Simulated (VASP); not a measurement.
# CsI (I4mm) in VASP: further runs

Runs on CsI. Level: PBE. Tasks: single point.

Everything below comes from runs of VASP 6.6.1. Logs are shortened: lines on timing, memory, paths and dates and some standing lists are left out, and cuts for length are marked.

### 1 The crystal as given

It takes space group I4mm (No. 107, tetragonal). The conventional cell has a = 5.523 Å, b = 5.523 Å, c = 7.810 Å, α = 90.00°, β = 90.00°, γ = 90.00°. Cs (site symmetry 4mm) is surrounded by 6 I at 3.89 to 3.93 Å. Around I (site symmetry 4mm) lie 6 Cs at 3.89 to 3.93 Å.

The cell comes from a database or a generator and needn't be the stable form of this composition.

### 2 Single point, PBE

Contents of INCAR:

```
ALGO = Fast
EDIFF = 1E-6
ENCUT = 520
GGA = PE
ISIF = 2
ISMEAR = 0
LASPH = True
LCHARG = False
LREAL = False
LWAVE = False
NBANDS = 15
NELM = 100
PREC = Accurate
SIGMA = 0.01
```

Contents of KPOINTS:

```
k-points
0
Gamma
  4 4 4
```

Contents of POSCAR:

```
CsI
1.0
    0.0000000000      3.9050812500      3.9050812500
    3.9050812500      0.0000000000      3.9050812500
    3.9050812500      3.9050812500      0.0000000000
Cs I
1 1
Direct
    0.0025607662      0.0025607662     -0.0025607662
    0.5000000000      0.5000000000      0.5000000000
```

Potentials or basis: VASP PAW PBE potentials, release 64 (Cs_sv, I).

Command:

```console
cat potpaw_PBE.64/Cs_sv/POTCAR potpaw_PBE.64/I/POTCAR > POTCAR
mpirun -np 1 vasp_std > vasp.out
```

OUTCAR:

```text
EDIFF = 1E-6
   ENCUT = 520
   GGA = PE
   ISIF = 2
   ISMEAR = 0
   LASPH = True
   LREAL = False
   NELM = 100
   PREC = Accurate

 ion  position               nearest neighbor table
   1  0.003  0.003  0.997-
   2  0.500  0.500  0.500-

  LATTYP: Found a face centered cubic cell.
 ALAT       =     7.8101625000

  Lattice vectors:

 A1 = (   0.0000000000,   3.9050812500,   3.9050812500)
 A2 = (   3.9050812500,   0.0000000000,   3.9050812500)
 A3 = (   3.9050812500,   3.9050812500,   0.0000000000)

Analysis of symmetry for initial positions (statically):
=====================================================================
 Subroutine PRICEL returns:
 Original cell was already a primitive cell.

 Routine SETGRP: Setting up the symmetry group for a
 face centered cubic supercell.

 Subroutine GETGRP returns: Found  8 space group operations
 (whereof  8 operations were pure point group operations)
 out of a pool of 48 trial point group operations.

The static configuration has the point symmetry C_4v.

Analysis of symmetry for dynamics (positions and initial velocities):
=====================================================================
 Subroutine PRICEL returns:
 Original cell was already a primitive cell.

 Routine SETGRP: Setting up the symmetry group for a
 face centered cubic supercell.

 Subroutine GETGRP returns: Found  8 space group operations
 (whereof  8 operations were pure point group operations)
 out of a pool of 48 trial point group operations.

The dynamic configuration has the point symmetry C_4v.

 Subroutine INISYM returns: Found  8 space group operations
 (whereof  8 operations are pure point group operations),
 and found     1 'primitive' translations

----------------------------------------------------------------------------------------

                                     Primitive cell

  volume of cell :     119.1023

  direct lattice vectors                    reciprocal lattice vectors
     0.000000000  3.905081250  3.905081250    -0.128038309  0.128038309  0.128038309
     3.905081250  0.000000000  3.905081250     0.128038309 -0.128038309  0.128038309
     3.905081250  3.905081250  0.000000000     0.128038309  0.128038309 -0.128038309

  length of vectors
     5.522618866  5.522618866  5.522618866     0.221768857  0.221768857  0.221768857

  position of ions in fractional coordinates (direct lattice)
     0.002560766  0.002560766  0.997439234
     0.500000000  0.500000000  0.500000000

  ion indices of the primitive-cell ions
   primitive index   ion index
                 1           1
                 2           2

----------------------------------------------------------------------------------------

 KPOINTS: k-points

Automatic generation of k-mesh.
 Grid dimensions read from file:
 generate k-points for:    4    4    4

 Generating k-lattice:

  Cartesian coordinates                     Fractional coordinates (reciprocal lattice)
    -0.032009577  0.032009577  0.032009577     0.250000000  0.000000000  0.000000000
     0.032009577 -0.032009577  0.032009577     0.000000000  0.250000000  0.000000000
     0.032009577  0.032009577 -0.032009577     0.000000000  0.000000000  0.250000000

  Length of vectors
     0.055442214  0.055442214  0.055442214

  Shift w.r.t. Gamma in fractional coordinates (k-lattice)
     0.000000000  0.000000000  0.000000000

 Subroutine IBZKPT returns following result:
 ===========================================

 Found     13 irreducible k-points:

 Following reciprocal coordinates:
            Coordinates               Weight
  0.000000  0.000000  0.000000      1.000000
  0.250000  0.000000  0.000000      8.000000
  0.500000  0.000000  0.000000      4.000000
  0.250000  0.250000  0.000000      2.000000
  0.000000  0.250000  0.250000      4.000000
  0.500000  0.250000  0.000000      8.000000
  0.000000  0.500000  0.250000     16.000000
 -0.250000  0.250000  0.000000      4.000000
  0.000000 -0.250000  0.250000      8.000000
  0.500000  0.500000  0.000000      1.000000
  0.000000  0.500000  0.500000      2.000000
 -0.250000  0.500000  0.250000      4.000000
  0.250000 -0.250000  0.500000      2.000000
   k-points           NKPTS =     13   k-points in BZ     NKDIM =     13   number of bands    NBANDS=     15
   number of dos      NEDOS =    301   number of ions     NIONS =      2
   total plane-waves  NPLWV =  74088
   dimension x,y,z NGX =    42 NGY =   42 NGZ =   42
   dimension x,y,z NGXF=    84 NGYF=   84 NGZF=   84
   ions per type =               1   1
   NGX,Y,Z   is equivalent  to a cutoff of  12.64, 12.64, 12.64 a.u.
   NGXF,Y,Z  is equivalent  to a cutoff of  25.29, 25.29, 25.29 a.u.
 SYSTEM =  unknown system
   PREC   = accura    normal or accurate (medium, high low for compatibility)
   ISTART =      0    job   : 0-new  1-cont  2-samecut
   ICHARG =      2    charge: 1-file 2-atom 10-const
   ISPIN  =      1    spin polarized calculation?
   LNONCOLLINEAR =      F non collinear calculations
   LSORBIT =      F    spin-orbit coupling
   LASPH  =      T    aspherical Exc in radial PAW
   ENCUT  =  520.0 eV  38.22 Ry    6.18 a.u.  10.27 10.27 10.27*2*pi/ulx,y,z
   NELM   =    100;   NELMIN=  2; NELMDL= -5     # of ELM steps
   EDIFF  = 0.1E-05   stopping-criterion for ELM
   LREAL  =      F    real-space projection
   EDIFFG = 0.1E-04   stopping-criterion for IOM
   NSW    =      0    number of steps for IOM
   IBRION =     -1    ionic relax: 0-MD 1-quasi-New 2-CG
   NFREE  =      0    steps in history (QN), initial steepest desc. (CG)
   ISIF   =      2    stress and relaxation
   ISYM   =      2    0-nonsym 1-usesym 2-fastsym
   POTIM  = 0.5000    time-step for ionic-motion
   TEBEG  =    0.0;   TEEND  =   0.0 temperature during run
   PSTRESS=    0.0 pullay stress
   NELECT =      16.0000    total number of electrons
   NUPDOWN=      -1.0000    fix difference up-down
   EMIN   =  10.00;   EMAX   =-10.00  energy-range for DOS
   EFERMI =   0.00;   METHOD = LEGACY
   ISMEAR =     0;   SIGMA  =   0.01  broadening in eV -4-tet -1-fermi 0-gaus
   EFERMI_NEDOS =   21; number of points for ismear=-14 and -15
   IALGO  =     68    algorithm
   IMIX   =      4    mixing-type and parameters
     AMIX     =   0.40;   BMIX     =  1.00
     AMIX_MAG =   1.60;   BMIX_MAG =  1.00
  volume/ion in A,a.u.               =      59.55       401.87
  Fermi-wavevector in a.u.,A,eV,Ry     =   0.838445  1.584432  9.564767  0.702991
  Thomas-Fermi vector in A             =   1.952501
   LORBIT       =      0    0 simple, 1 ext, 2 COOP (PROOUT), +10 PAW based schemes
   GGA     = PE    functional components
   LHFCALC =     F    Hartree Fock is set to
   AEXX    =    0.0000 exact exchange contribution
   IVDW    =     0    specifies the selected vdW correction
   LEPSILON=     F    determine dielectric tensor
   LRPA    =     F    only Hartree local field effects (RPA)
 non-spin polarized calculation
 RMM-DIIS sequential band-by-band and
 Gauss-broadening in eV      SIGMA  =   0.01
  energy-cutoff  :      520.00
  volume of cell :      119.10
 maximum number of plane-waves:      3250
 NGX is ok and might be reduce to    42
   NGX = 21   NGY = 21   NGZ = 21

 number of electron      15.9999999 magnetization

 Free energy of the ion-electron system (eV)
  ---------------------------------------------------
  ext. energy  EPLUGINS =         0.00000000
  ---------------------------------------------------
  free energy    TOTEN  =        -5.50601489 eV

  energy without entropy =       -5.50601489  energy(sigma->0) =       -5.50601489

 E-fermi :  -0.6598     XC(G=0):  -6.7251

 val. band max:       -0.7531922005   @ k =   0.0000   0.0000   0.0000
 cond. band min:       3.1422657338   @ k =   0.0000   0.0000   0.0000
 fundamental gap:      3.8954579343
 Fermi energy:        -0.6597603695

 k-point     1 :       0.0000    0.0000    0.0000
  band No.  band energies     occupation
      1     -20.7144      2.00000
      2     -10.9409      2.00000
      3      -7.5113      2.00000
      4      -7.5112      2.00000
      5      -7.5112      2.00000
      6      -0.7532      2.00000
      7      -0.7532      2.00000
      8      -0.7532      2.00000
      9       3.1423      0.00000
     10       4.9131      0.00000
     11       4.9132      0.00000
     12       4.9132      0.00000
     13       5.4618      0.00000
     14       5.4623      0.00000
     15       8.0729      0.00000

 k-point     2 :       0.2500    0.0000    0.0000
  band No.  band energies     occupation
      1     -20.7107      2.00000
      2     -10.9603      2.00000
      3      -7.5131      2.00000
      4      -7.5130      2.00000
      5      -7.4903      2.00000
      6      -1.1864      2.00000
      7      -0.9255      2.00000
      8      -0.9254      2.00000
      9       4.1818      0.00000
     10       4.9595      0.00000
     11       5.4756      0.00000
     12       5.4757      0.00000
     13       6.2500      0.00000
     14       6.2505      0.00000
     15       9.0734      0.00000

 k-point     3 :       0.5000    0.0000    0.0000
  band No.  band energies     occupation
      1     -20.7071      2.00000
      2     -10.9796      2.00000
      3      -7.5147      2.00000
      4      -7.5146      2.00000
      5      -7.4696      2.00000
      6      -1.5233      2.00000
      7      -1.0811      2.00000
      8      -1.0810      2.00000
      9       5.1090      0.00000
     10       5.5835      0.00000
     11       6.5917      0.00000
     12       6.5921      0.00000
     13       7.4714      0.00000
     14       7.4730      0.00000
     15       8.0453      0.00000

 k-point     4 :       0.2500    0.2500    0.0000
  band No.  band energies     occupation
      1     -20.7096      2.00000
      2     -10.9467      2.00000
      3      -7.5427      2.00000
      4      -7.5427      2.00000
      5      -7.5080      2.00000
      6      -1.2413      2.00000
      7      -0.8190      2.00000
      8      -0.8190      2.00000
      9       4.1461      0.00000
     10       4.1916      0.00000
     11       5.7931      0.00000
     12       6.0878      0.00000
     13       6.0878      0.00000
     14       7.0266      0.00000
     15       8.8438      0.00000
[... 109 lines left out ...]
 k-point    11 :       0.0000    0.5000    0.5000
  band No.  band energies     occupation
      1     -20.7051      2.00000
      2     -10.9106      2.00000
      3      -7.6688      2.00000
      4      -7.5746      2.00000
      5      -7.5746      2.00000
      6      -1.0480      2.00000
      7      -0.8510      2.00000
      8      -0.8508      2.00000
      9       3.7309      0.00000
     10       5.1131      0.00000
     11       6.2233      0.00000
     12       6.5866      0.00000
     13       7.1236      0.00000
     14       7.5550      0.00000
     15       7.5550      0.00000

 k-point    12 :      -0.2500    0.5000    0.2500
  band No.  band energies     occupation
      1     -20.7049      2.00000
      2     -10.9311      2.00000
      3      -7.6217      2.00000
      4      -7.6217      2.00000
      5      -7.4933      2.00000
      6      -1.1715      2.00000
      7      -0.9745      2.00000
      8      -0.9744      2.00000
      9       4.9517      0.00000
     10       4.9523      0.00000
     11       5.9270      0.00000
     12       6.0376      0.00000
     13       7.5801      0.00000
     14       7.8897      0.00000
     15       8.1957      0.00000

 k-point    13 :       0.2500   -0.2500    0.5000
  band No.  band energies     occupation
      1     -20.7049      2.00000
      2     -10.9311      2.00000
      3      -7.6217      2.00000
      4      -7.6217      2.00000
      5      -7.4934      2.00000
      6      -1.1714      2.00000
      7      -0.9746      2.00000
      8      -0.9746      2.00000
      9       4.9526      0.00000
     10       4.9526      0.00000
     11       5.9265      0.00000
     12       6.0376      0.00000
     13       7.5803      0.00000
     14       7.8882      0.00000
     15       8.1982      0.00000

------------------------ aborting loop because EDIFF is reached ----------------------------------------

  FORCE on cell =-STRESS in cart. coord.  units (eV):
  Direction    XX          YY          ZZ          XY          YZ          ZX
  --------------------------------------------------------------------------------------
  -------------------------------------------------------------------------------------
  Total        0.1257479      0.1257479      0.1284526      0.0000000      0.0000000     -0.0000000
  in kB        1.6915740      1.6915740      1.7279584      0.0000000      0.0000000     -0.0000000
  external PRESSURE =       1.7037021 kB  Pullay stress =       0.0000000 kB

 VOLUME and BASIS-vectors are now :
 -----------------------------------------------------------------------------
  energy-cutoff  :      520.00
  volume of cell :      119.10
      direct lattice vectors                 reciprocal lattice vectors
     0.000000000  3.905081250  3.905081250    -0.128038309  0.128038309  0.128038309
     3.905081250  0.000000000  3.905081250     0.128038309 -0.128038309  0.128038309
     3.905081250  3.905081250  0.000000000     0.128038309  0.128038309 -0.128038309

 POSITION                                       TOTAL-FORCE (eV/Angst)
 -----------------------------------------------------------------------------------
      3.90508      3.90508      0.02000         0.000000      0.000000     -0.015401
      3.90508      3.90508      3.90508         0.000000      0.000000      0.015401
 -----------------------------------------------------------------------------------
    total drift:                               -0.000000     -0.000000      0.000091

  FREE ENERGIE OF THE ION-ELECTRON SYSTEM (eV)
  ---------------------------------------------------
  free  energy   TOTEN  =        -5.5060148929 eV

  energy  without entropy=       -5.5060148929  energy(sigma->0) =       -5.50601489
```

It took 25 s on 1 thread of AMD EPYC 7R13 (Zen 3), shared host; peak memory 0.22 GiB.

Results:

```yaml
Free_energy: -5.5060 eV
Pressure: 0.2 GPa
Largest_force: 0.015 eV/Å
Band_gap_on_the_k_mesh: 3.90 eV, direct
```

Forces in eV/Å, atoms in the order of the input:
```
Cs   0.000  0.000 -0.015
I    0.000  0.000  0.015
```

Levels at points of the mesh, in eV from the valence-band top:
| k point | band 4 | band 5 | band 6 | band 7 | band 8 | band 9 | band 10 | band 11 | band 12 | band 13 |
| --- | --- | --- | --- | --- | --- | --- | --- | --- | --- | --- |
| (0.00, 0.00, 0.00) | -6.76 | -6.76 | 0.00 | 0.00 | 0.00 | 3.90 | 5.67 | 5.67 | 5.67 | 6.21 |
| (0.50, 0.00, 0.00) | -6.76 | -6.72 | -0.77 | -0.33 | -0.33 | 5.86 | 6.34 | 7.34 | 7.35 | 8.22 |
| (0.50, 0.50, 0.00) | -6.82 | -6.82 | -0.29 | -0.10 | -0.10 | 4.48 | 5.87 | 6.98 | 7.34 | 7.88 |
| (0.00, 0.50, 0.50) | -6.82 | -6.82 | -0.29 | -0.10 | -0.10 | 4.48 | 5.87 | 6.98 | 7.34 | 7.88 |

Caveat: spin-orbit coupling is left out, which moves the levels of the heavy elements.

### 3 Single point, PBE

Contents of INCAR:

```
SYSTEM = CsI
PREC     = Accurate       ! precision mode
ENCUT    = 520            ! plane-wave cutoff, eV
EDIFF    = 1E-7           ! SCF threshold, eV
ISMEAR   = 0              ! smearing method
SIGMA    = 0.01           ! smearing width, eV
LREAL    = .False.        ! projectors in reciprocal space
LASPH    = .True.         ! aspherical terms in the spheres
NELM     = 100            ! most SCF steps
ALGO     = Normal         ! electronic algorithm
ISIF     = 2              ! what is computed and relaxed
LWAVE    = .False.        ! write WAVECAR
LCHARG   = .True.         ! write CHGCAR
GGA      = PE             ! functional
LELF     = .True.         ! ELF
LVHAR    = .True.       
NBANDS   = 15             ! bands
```

Contents of KPOINTS:

```
regular mesh
0
Gamma
  4 4 4
  0 0 0
```

Edit POSCAR of step 2 so:

```diff
@@ -8,3 +8,3 @@
 Direct
-    0.0025607662      0.0025607662     -0.0025607662
+    0.0000000000      0.0000000000      0.0000000000
     0.5000000000      0.5000000000      0.5000000000
```

Potentials or basis: VASP PAW PBE potentials, release 64 (Cs_sv, I).

Command:

```console
cat potpaw_PBE.64/Cs_sv/POTCAR potpaw_PBE.64/I/POTCAR > POTCAR
mpirun -np 1 vasp_std > vasp.out
```

Run time: 21 s. Hardware: 1 thread of AMD EPYC 7R13 (Zen 3), shared host; peak memory 0.22 GiB.

Results (log left out):

- Free energy: -5.5062 eV
- Pressure: 0.2 GPa
- Band gap on the k mesh: 3.90 eV, direct

Levels at points of the mesh, in eV from the valence-band top:
```tsv
k point	band 6	band 7	band 8	band 9	band 10	band 11
(0.00, 0.00, 0.00)	0.00	0.00	0.00	3.90	5.67	5.67
(0.50, 0.00, 0.00)	-0.77	-0.33	-0.33	5.86	6.34	7.35
(0.50, 0.50, 0.00)	-0.29	-0.10	-0.10	4.48	5.87	6.98
```

Caveat: spin-orbit coupling is left out, which moves the levels of the heavy elements.
